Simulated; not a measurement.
**Band table of CaAl2Ge2**

```
Ca Al Ge
1.0
     4.17590    0.00000    0.00000
    -2.08795    3.61644    0.00000
     0.00000    0.00000    7.17670
Ca Al Ge
1 2 2
Direct
  0.00000 0.00000 0.00000
  0.33333 0.66667 0.62930
  0.66667 0.33333 0.37070
  0.33333 0.66667 0.26217
  0.66667 0.33333 0.73783
```

Atoms are numbered in the order listed.

The cell is a measured one (Crystallography Open Database entry 8101147); the temperature and pressure of the measurement aren't taken into account, and nothing was relaxed.

All numbers below come from an electronic-structure code, DFT, PBE, all-electron LAPW, scalar-relativistic.

Sampling and basis: a Γ-centred 8×8×4 k mesh, Fermi–Dirac smearing of 0.05 eV, basis error target 0.5 meV/atom, no spin polarisation.

Path points, in fractions of the reciprocal vectors: Γ (0.000, 0.000, 0.000), M (0.500, 0.000, 0.000), K (0.333, 0.333, 0.000), A (0.000, 0.000, 0.500), L (0.500, 0.000, 0.500), H (0.333, 0.333, 0.500). Levels in eV from the Fermi level; bands 34 to 48, counted from the lowest band of the run. The gap is zero.

```
# k(1/Å) point b34 b35 b36 b37 b38 b39 b40 b41 b42 b43 b44 b45 b46 b47 b48
0.000 Γ -11.03 -9.16 -5.29 -1.33 -1.33 -0.07 0.30 0.30 0.69 1.46 2.22 2.25 2.25 2.83 2.83
0.109 - -10.99 -9.13 -5.25 -1.79 -1.39 -0.17 0.06 0.18 0.91 1.47 2.30 2.40 2.58 2.72 2.75
0.217 - -10.88 -9.05 -5.13 -2.62 -1.55 -1.02 -0.09 -0.04 1.19 1.65 2.40 2.46 2.60 2.91 3.02
0.326 - -10.69 -8.93 -4.93 -3.47 -1.88 -1.77 -0.40 -0.31 0.94 1.98 2.40 2.65 2.72 3.37 3.48
0.434 - -10.43 -8.78 -4.69 -4.27 -2.67 -1.99 -0.69 -0.68 0.60 2.16 2.44 2.77 2.90 3.82 4.34
0.543 - -10.12 -8.63 -4.97 -4.46 -3.28 -2.19 -1.11 -0.93 0.29 2.14 2.73 2.74 3.14 4.15 4.28
0.652 - -9.78 -8.53 -5.50 -4.49 -3.48 -2.33 -1.56 -1.11 0.06 2.11 2.60 3.07 3.42 4.13 4.36
0.760 - -9.46 -8.53 -5.81 -4.76 -3.25 -2.43 -1.99 -1.22 -0.08 2.11 2.45 3.32 3.72 4.20 4.43
0.869 M -9.30 -8.58 -5.90 -4.90 -3.06 -2.46 -2.22 -1.26 -0.12 2.11 2.39 3.39 3.95 4.21 4.44
0.931 - -9.29 -8.58 -5.89 -4.90 -3.05 -2.60 -2.20 -1.32 0.03 2.11 2.47 3.36 3.86 4.15 4.41
0.994 - -9.26 -8.57 -5.85 -4.91 -3.02 -2.91 -2.19 -1.49 0.43 2.12 2.68 3.21 3.79 4.06 4.31
1.057 - -9.20 -8.56 -5.79 -4.93 -3.28 -2.97 -2.17 -1.71 0.96 2.11 2.92 2.96 3.85 4.01 4.23
1.119 - -9.13 -8.55 -5.71 -4.97 -3.65 -2.90 -2.17 -1.95 1.53 2.05 2.76 3.05 3.93 4.00 4.29
1.182 - -9.05 -8.56 -5.62 -5.02 -3.98 -2.81 -2.18 -2.16 1.92 2.11 2.68 3.05 3.81 4.11 4.28
1.245 - -8.95 -8.58 -5.51 -5.10 -4.24 -2.70 -2.32 -2.22 1.77 2.60 2.74 2.99 3.69 3.94 4.63
1.308 - -8.84 -8.64 -5.40 -5.19 -4.41 -2.57 -2.43 -2.30 1.66 2.74 2.91 3.13 3.57 3.74 5.12
1.370 K -8.73 -8.73 -5.30 -5.30 -4.47 -2.48 -2.42 -2.42 1.62 2.83 2.83 3.47 3.47 3.53 5.70
1.496 - -9.02 -8.54 -5.45 -5.08 -4.28 -2.76 -2.40 -2.07 1.77 2.67 2.88 3.12 3.29 4.04 5.01
1.621 - -9.42 -8.45 -5.42 -4.75 -3.90 -3.12 -2.16 -1.66 2.15 2.47 2.50 3.12 3.14 4.31 4.37
1.746 - -9.85 -8.51 -5.10 -4.42 -3.65 -3.05 -1.81 -1.20 2.04 2.30 2.59 3.00 3.08 3.74 4.44
1.872 - -10.25 -8.68 -4.53 -4.52 -3.17 -2.53 -1.37 -0.72 1.72 2.08 2.68 2.83 2.94 3.45 4.35
1.997 - -10.58 -8.86 -4.82 -3.75 -2.40 -1.94 -0.87 -0.28 1.54 1.87 2.51 2.62 2.66 3.35 3.74
2.123 - -10.83 -9.02 -5.08 -2.85 -1.73 -1.22 -0.36 0.03 1.49 1.56 2.36 2.49 2.49 3.09 3.19
2.248 - -10.98 -9.12 -5.24 -1.91 -1.42 -0.28 0.04 0.17 0.99 1.47 2.28 2.50 2.59 2.62 2.85
2.373 Γ -11.03 -9.16 -5.29 -1.33 -1.33 -0.07 0.30 0.30 0.69 1.46 2.22 2.25 2.25 2.83 2.83
2.428 - -11.02 -9.18 -5.26 -1.32 -1.32 -0.14 0.27 0.27 0.55 1.64 2.25 2.27 2.27 2.73 2.73
2.483 - -11.01 -9.23 -5.14 -1.29 -1.29 -0.38 0.19 0.19 0.40 1.88 2.28 2.28 2.38 2.70 2.70
2.537 - -10.98 -9.31 -4.97 -1.26 -1.26 -0.76 0.08 0.08 0.34 1.97 2.24 2.24 2.68 2.80 2.80
2.592 - -10.94 -9.40 -4.74 -1.21 -1.21 -1.19 -0.05 -0.05 0.33 1.97 2.17 2.17 2.98 2.98 3.01
2.647 - -10.90 -9.49 -4.48 -1.62 -1.15 -1.15 -0.18 -0.18 0.34 1.94 2.11 2.11 3.22 3.22 3.28
2.702 - -10.86 -9.57 -4.21 -2.01 -1.08 -1.08 -0.30 -0.30 0.36 1.91 2.06 2.06 3.44 3.47 3.47
2.756 - -10.83 -9.62 -3.98 -2.31 -1.03 -1.03 -0.39 -0.39 0.37 1.89 2.03 2.03 3.52 3.72 3.72
2.811 A -10.82 -9.64 -3.87 -2.44 -1.01 -1.01 -0.42 -0.42 0.37 1.88 2.01 2.01 3.54 3.90 3.90
2.920 - -10.79 -9.60 -3.86 -2.45 -1.47 -1.13 -0.71 -0.43 0.79 1.93 2.15 2.31 3.27 3.63 3.66
3.028 - -10.68 -9.50 -3.84 -2.74 -1.94 -1.40 -1.32 -0.47 1.12 2.38 2.48 2.59 2.96 3.46 3.56
3.137 - -10.51 -9.33 -3.86 -3.48 -2.00 -1.86 -1.70 -0.58 1.03 2.08 2.83 2.84 3.17 3.32 3.44
3.245 - -10.28 -9.12 -4.30 -3.96 -2.46 -1.99 -1.68 -0.71 0.84 1.64 2.26 2.92 2.97 3.61 3.96
3.354 - -10.00 -8.88 -5.00 -4.34 -2.65 -2.23 -1.45 -0.85 0.66 1.34 1.66 2.65 2.95 3.82 4.30
3.463 - -9.69 -8.67 -5.53 -4.83 -2.63 -2.40 -1.26 -0.96 0.52 1.11 1.25 2.36 2.90 4.03 4.47
3.571 - -9.42 -8.54 -5.83 -5.26 -2.55 -2.51 -1.14 -1.03 0.47 0.77 1.28 2.08 2.86 4.19 4.47
3.680 L -9.30 -8.52 -5.90 -5.46 -2.55 -2.51 -1.11 -1.05 0.49 0.60 1.36 1.93 2.84 4.25 4.43
3.742 - -9.29 -8.52 -5.89 -5.46 -2.65 -2.50 -1.17 -1.11 0.62 0.66 1.35 2.03 2.86 4.25 4.41
3.805 - -9.26 -8.52 -5.86 -5.44 -2.89 -2.48 -1.46 -1.13 0.80 0.95 1.35 2.31 2.92 4.27 4.36
3.868 - -9.20 -8.51 -5.82 -5.41 -3.20 -2.47 -1.78 -1.18 0.94 1.27 1.50 2.71 3.01 4.29 4.29
3.931 - -9.13 -8.52 -5.77 -5.39 -3.51 -2.52 -2.01 -1.25 1.06 1.28 2.02 3.14 3.17 4.21 4.32
3.993 - -9.04 -8.53 -5.70 -5.37 -3.79 -2.71 -2.05 -1.35 1.17 1.28 2.54 3.33 3.53 4.22 4.37
4.056 - -8.94 -8.57 -5.63 -5.37 -4.00 -2.91 -1.98 -1.46 1.26 1.28 2.89 3.64 3.70 4.43 4.44
4.119 - -8.82 -8.62 -5.56 -5.41 -4.14 -3.06 -1.86 -1.59 1.29 1.31 3.02 3.61 4.15 4.58 4.58
4.181 H -8.71 -8.71 -5.48 -5.48 -4.18 -3.10 -1.73 -1.73 1.31 1.31 3.05 3.59 4.44 4.44 4.75
4.307 - -8.99 -8.54 -5.63 -5.28 -4.03 -2.94 -2.01 -1.45 1.17 1.39 3.01 3.61 3.97 4.39 4.53
4.432 - -9.35 -8.53 -5.58 -4.97 -3.66 -2.53 -2.28 -1.27 1.04 1.54 3.00 3.33 3.51 3.92 4.35
4.557 - -9.74 -8.70 -5.22 -4.54 -3.16 -2.47 -2.01 -1.30 1.14 1.75 2.96 3.05 3.08 3.35 4.36
4.683 - -10.11 -8.97 -4.60 -4.12 -2.67 -2.42 -1.53 -1.43 1.42 2.02 2.67 2.80 2.89 3.26 4.18
4.808 - -10.41 -9.24 -3.88 -3.79 -2.27 -1.92 -1.78 -0.95 1.57 2.21 2.51 2.69 3.02 3.43 3.80
4.934 - -10.64 -9.45 -3.84 -2.93 -1.94 -1.69 -1.34 -0.61 1.40 2.07 2.66 2.99 3.02 3.05 3.52
5.059 - -10.78 -9.59 -3.86 -2.46 -1.57 -1.18 -0.76 -0.45 0.89 1.93 2.22 2.39 3.22 3.47 3.72
5.184 A -10.82 -9.64 -3.87 -2.44 -1.01 -1.01 -0.42 -0.42 0.37 1.88 2.01 2.01 3.54 3.90 3.90
```

The run behind this (5 atoms in its input) took 20 s on 2 threads (processor not recorded). The program was a development build.
